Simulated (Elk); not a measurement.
## CsH (Fm-3m): what TB-mBJ changes

```
Cs H
1.0
     0.00000    3.18800    3.18800
     3.18800    0.00000    3.18800
     3.18800    3.18800    0.00000
Cs H
1 1
Direct
  0.00000 0.00000 0.00000
  0.50000 0.50000 0.50000
```

Conventional cell: a = 6.376 Å, b = 6.376 Å, c = 6.376 Å, α = 90.00°, β = 90.00°, γ = 90.00°. Around Cs (atom 1) lie 6 H at 3.19 Å. H (atom 2) is surrounded by 6 Cs at 3.19 Å.

Computed, not measured; unless marked otherwise by PBEsol, all-electron APW+lo in Elk 11.2.3 with local patches, scalar-relativistic. k mesh 6×6×6, Fermi-Dirac smearing of 0.027 eV, RKmax 7.5. Cell and positions are as listed in the database, not relaxed.

Q: The PBEsol gap on a 12×12×12 mesh is 2.150 eV. What does the TB-mBJ potential give (12×12×12 mesh)?

A: 4.374 eV with c = 1.310; the least direct gap is 4.374 eV.

Q: How do the optical peaks compare (independent particles; heights depend on the line widths given, and the highest peak can be another feature in each run)?

A: PBEsol:

* Window top: 25 eV
* Line width: 0.1361 eV
* Further gaussian width: 0.3 eV
* Highest loss peak energy x: 19.35 eV
* Highest loss peak height x: 2.467
* Highest eps2 peak energy x: 12.52 eV
* Highest eps2 peak height x: 2.887
* Refractive index at 1 eV, x-polarised: 1.876

TB-mBJ:

```json
{
  "Window top": "25 eV",
  "Line width": "0.1905 eV",
  "Further gaussian width": "0.3 eV",
  "Highest loss peak energy x": "20.2 eV",
  "Highest loss peak height x": "3.045",
  "Highest eps2 peak energy x": "14 eV",
  "Highest eps2 peak height x": "3.642",
  "Refractive index at 1 eV, x-polarised": "1.578",
  "Refractive index at 2 eV, x-polarised": "1.599"
}
```

Q: How do the band masses compare? Directions are Cartesian, branches that no parabola fits are left out, and branches are counted from each run's own edge, so equal numbers needn't be the same band.

A: PBEsol:

```json
{
  "Band gap": "2.15 eV"
}
```

| side | k a (r.l.u.) | k b (r.l.u.) | k c (r.l.u.) | direction | number | level from edge (eV) | band mass (mₑ) |
| --- | --- | --- | --- | --- | --- | --- | --- |
| valence | 0.5 | 0 | 0 | 100 | 1 | 0 | -0.679 |
| conduction | 0.5 | 0 | 0 | 100 | 1 | 0 | 0.449 |
| valence | 0.5 | 0 | 0 | 001 | 1 | 0 | -0.679 |
| conduction | 0.5 | 0 | 0 | 001 | 1 | 0 | 0.449 |
| valence | 0.5 | 0 | 0 | 110 | 1 | 0 | -0.868 |
| conduction | 0.5 | 0 | 0 | 110 | 1 | 0 | 0.506 |
| valence | 0.5 | 0 | 0 | 111 | 1 | 0 | -0.796 |
| conduction | 0.5 | 0 | 0 | 111 | 1 | 0 | 0.485 |

TB-mBJ:

```
Band gap : 4.374 eV
```

| side | k a (r.l.u.) | k b (r.l.u.) | k c (r.l.u.) | direction | number | level from edge (eV) | band mass (mₑ) |
| --- | --- | --- | --- | --- | --- | --- | --- |
| valence | 0.5 | 0 | 0 | 100 | 1 | 0 | -1.17 |
| conduction | 0.5 | 0 | 0 | 100 | 1 | 0 | 0.573 |
| valence | 0.5 | 0 | 0 | 001 | 1 | 0 | -1.17 |
| conduction | 0.5 | 0 | 0 | 001 | 1 | 0 | 0.573 |
| valence | 0.5 | 0 | 0 | 110 | 1 | 0 | -1.22 |
| conduction | 0.5 | 0 | 0 | 110 | 1 | 0 | 0.563 |
| valence | 0.5 | 0 | 0 | 111 | 1 | 0 | -1.21 |
| conduction | 0.5 | 0 | 0 | 111 | 1 | 0 | 0.566 |

Q: On TB-mBJ bands, with local fields and a 8×8×8 mesh, what does TDDFT give with the bootstrap kernel?

A: 

| Property | Result |
| --- | --- |
| Window top | 25 eV |
| Line width | 0.1905 eV |
| Further gaussian width | 0.3 eV |
| Highest loss peak energy x | 22.95 eV |
| Highest loss peak height x | 1.7 |
| Highest eps2 peak energy x | 6.502 eV |
| Highest eps2 peak height x | 2.884 |
| Refractive index at 1 eV, x-polarised | 1.575 |
| Refractive index at 2 eV, x-polarised | 1.602 |

Q: How do the TB-mBJ gap and conduction levels move with ln V (eV, read on the k mesh of the ground-state run, against the valence maximum; volume scaled by ±3 % with shape and fractional positions held)?

A: 

| Item | Value |
| --- | --- |
| Gap slope | 1.079 eV |
| TB-mBJ c slope | -0.01149 |

```
 name  level slope (eV)
Gamma             -0.15
    L              1.08
    X              1.71
```

Q: And with spin-orbit coupling (8×8×8 mesh, c = 1.308)?

A: The gap on the mesh becomes 4.348 eV (second variation, which gives heavy p splittings somewhat low).

Keep in mind: no spin-orbit coupling on heavy atoms; TB-mBJ has no energy functional, levels alone carry meaning; semilocal gaps are low, and what follows the gap (onsets, screening, light masses) shifts with it; this read-out of Elk was held against a second program or published values on a few crystals only; spectra summed at the mesh points alone; TB-mBJ tends to narrow bands, so its masses often come out heavy; local fields cut at few waves; the program warns of few empty states or of its linearisation energies.

Time and hardware: 11 timed runs behind this (inputs of 2 atoms) needed 4.5 s to 3.7 min of wall time each (median 14 s), on one thread of Intel Xeon Platinum 8488C (Sapphire Rapids). Launch command: `OMP_NUM_THREADS=1 elk`. The hosts were shared, so the times are rough.
